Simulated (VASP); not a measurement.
Runs of VASP 6.6.1 on TaSe2. It takes space group P-3m1 (No. 164, trigonal). The conventional cell has a = 3.510 Å, b = 3.510 Å, c = 6.600 Å, α = 90.00°, β = 90.00°, γ = 120.00°. Around Ta (site symmetry -3m) lie 6 Se at 2.60 Å. Se (site symmetry 3m) is surrounded by 3 Ta at 2.60 Å. The cell is a database's computed one.

```csv
level,gap on the mesh (eV),pressure (GPa),relaxed volume (Å³/atom),largest force (eV/Å)
PBEsol+D4,none,-0.1,20.51,0.02
revPBE+D3,none,0.0,21.98,-
PBEsol+rVV10,none,0.0,20.92,-
RPBE+D3,none,0.0,22.37,0.01
revPBE+D4,none,0.0,(a),-
RPBE+D4,none,0.0,20.83,0.02
revPBE+D3(BJ),none,0.0,20.22,-
RPBE+D3(BJ),none,0.0,(b),-
```

Alike in all rows: task relaxation of cell and atoms; potentials or basis VASP PAW PBE potentials, release 64 (Ta_pv, Se); no spin polarisation; cell relaxed; k mesh 9 × 9 × 4; cutoff (eV) 600; smearing fermi-dirac 0.05 eV.

Q: Fill in the values left out.

A: (a) 21.09; (b) 16.49.

Caveats: the PAW data sets were made with another functional, which shifts forces and pressure a little; the volume moved by over 15 % at a fixed basis, so the end points are rough (some runs).

A k mesh can miss the band edges, and the runs leave out spin-orbit coupling on Se, Ta.

A gap of «none» marks a metal or a gap under the smearing width.

Timing: 8 timed runs behind this (inputs of 3 atoms) needed 2.9 to 20 min of wall time each (median 5.2 min), on one MPI rank of AMD EPYC 9R45 (Zen 5). Of these: RPBE+D4 cell relaxation, 2.9 min; revPBE+D3 cell relaxation, 3.2 min; revPBE+D3(BJ) cell relaxation, 5.8 min; RPBE+D3(BJ) cell relaxation, 10 min. The times give a sense of scale, and aren't a controlled comparison. The hosts were shared with other jobs.
